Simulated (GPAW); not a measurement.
Crystal: Mo2N.

```
Mo N
1.0
     1.44078    0.83184    5.00210
    -1.44078    0.83184    5.00210
     0.00000   -1.66367    5.00210
Mo N
2 1
Cartesian
  0.0000 0.0000 11.3614
  0.0000 0.0000 3.6449
  0.0000 0.0000 0.0000
```

The cell comes from a database or a generator and needn't be the stable form of this composition.

Base run:

| Quantity | Value |
| --- | --- |
| Program | GPAW 26.7.0 |
| Functional | LDA |
| Potentials or basis | the program's PAW data sets (release 1.2.1) made for this functional |
| Cutoff | 600 eV |
| Basis | pw |
| k mesh | 9 × 9 × 9 |
| Occupations | fermi-dirac, width 0.05 eV |
| Spin | no spin polarisation |

Its results: pressure -18.3 GPa; largest force 0.456 eV/Å.

Task: The run is repeated on the same cell with these changes: cutoff from 600 eV to 800 eV; k mesh from 9 × 9 × 9 to 7 × 7 × 7. What comes out?

Result: Pressure -14.3 GPa; largest force 0.379 eV/Å.

Caveats: some runs use coarse meshes; the cutoff is short for stress and forces, so pressures can be off by a GPa or more (some runs); so large a pressure means that the cell lies far from this level's equilibrium, or that cutoff or potentials fall short (some runs).

Not every run made on this cell is shown here.

Wall-clock times with 3 atoms in the input: LDA single point, 2.5 min on one thread of Arm Neoverse V1; LDA band structure, 4.3 min on one thread of Arm Neoverse V2. This isn't a like-for-like benchmark. The hosts were shared with other jobs.
